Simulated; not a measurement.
NbTe2:

```
Te Nb
1.0
     3.72046    0.00000    0.00000
    -1.86023    3.22202    0.00000
     0.00000    0.00000    7.14827
Te Nb
2 1
Direct
  0.33333 0.66667 0.25437
  0.66667 0.33333 0.74563
  0.00000 0.00000 0.00000
```

Measurements of this composition are mostly on another form, of space group No. 12.

```yaml
Program: an electronic-structure code
Task: relaxation of cell and atoms
Functional: r2SCAN
Dispersion: D4
Potentials_or_basis: built-in PAW
Cutoff: "500 eV (not typed: the program's choice for these potentials)"
k_mesh: 8 × 8 × 4
Occupations: fermi-dirac, width 0.05 eV
Spin: no spin polarisation
```

At the start: volume 28.56 Å³/atom.

Q: How do energy, volume and symmetry change on relaxing?

A: It ends after 7 steps and the volume is 27.35 Å³/atom (-4.3 %); space group P-3m1 (No. 164, to 0.05 Å).

The path:
```tsv
step	energy change (eV)	largest force (eV/Å)	volume (Å³)
1	0.0000	0.0792	85.69
2	-0.0022	0.0161	80.21
3	-0.0136	0.0133	82.50
4	-0.0140	0.0096	82.20
5	-0.0141	0.0188	82.04
6	-0.0141	0.0002	82.04
7	-0.0134	0.0003	82.04
```

Final structure:
```
Te Nb
1.0
     3.69690    0.00000    0.00000
    -1.84845    3.20161    0.00000
     0.00000    0.00000    6.93160
Te Nb
2 1
Cartesian
  0.0000 2.1344 1.8135
  1.8484 1.0672 5.1181
  0.0000 0.0000 0.0000
```

Caveat: the plane-wave basis is chosen anew once the cell has moved, so the energies of steps on either side of that aren't comparable; the PAW data sets come from PBE, with cores solved anew for the run's functional, which leaves a small shift of forces and pressure.

Timing: the r2SCAN+D4 cell relaxation behind this (3 atoms in its input) took 42 s on 2 threads of Arm Neoverse V1, with a peak memory of 0.58 GiB. The command was `dft run input.yaml --threads 2 --pin off --max-ram 5632MiB --backend cpu --events-out ev --progress --plain --runs-dir out`. The host was shared with other jobs. The program was a development build.
